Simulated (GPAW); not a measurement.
Runs of GPAW 26.7.0 on SiGe. The structure is hexagonal, space group P6_3mc (No. 186). Conventional cell: a = 3.904 Å, b = 3.904 Å, c = 6.451 Å, α = 90.00°, β = 90.00°, γ = 120.00°. Ge (site symmetry 3m) is surrounded by 4 Si at 2.40 to 2.41 Å. Si (site symmetry 3m) has 4 Ge at 2.40 to 2.41 Å as nearest neighbours. The cell comes from a database or a generator and needn't be the stable form of this composition.

```tsv
task	level	potentials or basis	cell	k mesh	band path	band points	gap on the mesh (eV)	pressure (GPa)	V0 of scaled cells (Å³/atom)	B0 (GPa)	largest force (eV/Å)
single point	PBEsol	PAW data sets generated in the run's folder for this functional, pw	atoms moved at random, drawn with an rms of 0.05 Å	8 × 8 × 4	-	-	0.14	0.8	-	-	1.65
band structure	LDA	the program's PAW data sets (release 1.2.1) made for this functional, pw	as given	6 × 6 × 4	GMKGALHA,LM,KH	60	0.35	-1.5	-	-	-
equation of state	LDA	the program's PAW data sets (release 1.2.1) made for this functional, pw	as given	6 × 6 × 4	-	-	-	-	(a)	(c)	-
band structure	PBEsol	PAW data sets generated in the run's folder for this functional, pw	as given	6 × 6 × 4	GMKGALHA,LM,KH	60	0.34	0.4	-	-	0.01
single point	PBEsol	PAW data sets generated in the run's folder for this functional, pw	as given	8 × 8 × 4	-	-	0.34	0.4	-	-	(b)
equation of state	PBEsol	PAW data sets generated in the run's folder for this functional, pw	as given	8 × 8 × 4	-	-	-	-	21.39	82	-
```

Alike in all rows: no spin polarisation; cutoff (eV) 600; smearing fermi-dirac 0.05 eV.

**Question.** Fill in the values left out.

**Answer.** (a) 20.92; (b) 0.02; (c) 86.

Caveats: the cell was scaled at fixed shape and fractional positions, which overstates the stiffness of a crystal with free parameters, most of all of layers and chains (some runs).

A k mesh can miss the band edges, and the runs leave out spin-orbit coupling on Ge.

Wall times with 4 atoms in the input: LDA band structure, 59 s; PBEsol band structure, 60 s; PBEsol single point (2 runs), 30 to 99 s each; LDA equation of state, 2 min; PBEsol equation of state, 3 min. They ran on one thread of Arm Neoverse V2. The times give a sense of scale, and aren't a controlled comparison. The hosts were shared, so the times are rough.
